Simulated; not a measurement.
## BCl₃ on several surfaces: where does it stick?

Plane-wave DFT, PBE+D3(BJ), scalar-relativistic PAW potentials, cutoff 420 eV, no spin-orbit coupling; no spin polarisation. One BCl₃ on the relaxed slab of each surface, relaxed from 2 to 3 starts; the lowest end is kept. E_ads counts from the clean slab and the free molecule, negative is bound, no zero-point or thermal terms.

| surface | area per molecule (Å²) | slab thickness (Å) |
| --- | --- | --- |
| MoS₂ (R3m)(001), top plane S | 34 | 3.1 |
| Ti (P6_3/mmc)(001), top plane Ti | 29 | 6.9 |
| TiC (Fm-3m)(100), top plane TiC | 37 | 6.4 |

Problem. Order the surfaces by binding, and say what becomes of the molecule.

Solution.
```csv
surface,E_ads (eV),ends as,lowest atom over the slab (Å)
"Ti (P6_3/mmc)(001), top plane Ti",-4.82,BCl + Cl + Cl,1.27
"TiC (Fm-3m)(100), top plane TiC",-1.97,one piece,1.60
"MoS₂ (R3m)(001), top plane S",-0.54,one piece,3.32
```

Problem. What does that mean for selective growth or etching at 400 K?

Solution. Where it stays in one piece the residence time is τ = 10⁻¹³ s × exp(−E_ads/k_BT): TiC (Fm-3m)(100), top plane TiC 10^12 s, MoS₂ (R3m)(001), top plane S 10^-6 s. Times of over a second mean that it doesn't desorb within a process step: it stays, reacts or is displaced. Where it came apart without a barrier in the relaxation, the energy is that of a reaction, and the way back is recombination. The spread of 4.28 eV between the strongest and the weakest surface is 124 k_BT, which favours Ti (P6_3/mmc)(001), top plane Ti. Selectivity in a process also hangs on barriers, coverage, defects and the groups that really cover the surface; few starts were tried, so lower ends can exist.

Slabs are thin, meshes coarse (errors of a tenth or two of an eV), and their faces ideal or simply closed, not reconstructed as in a reactor.

Cost: about 370 core-minutes for the runs cited, on Arm Neoverse V1, Intel Xeon Platinum 8259CL (Skylake/Cascade Lake), Intel Xeon Processor @ 2.50GHz (Skylake/Cascade Lake) (shared hosts).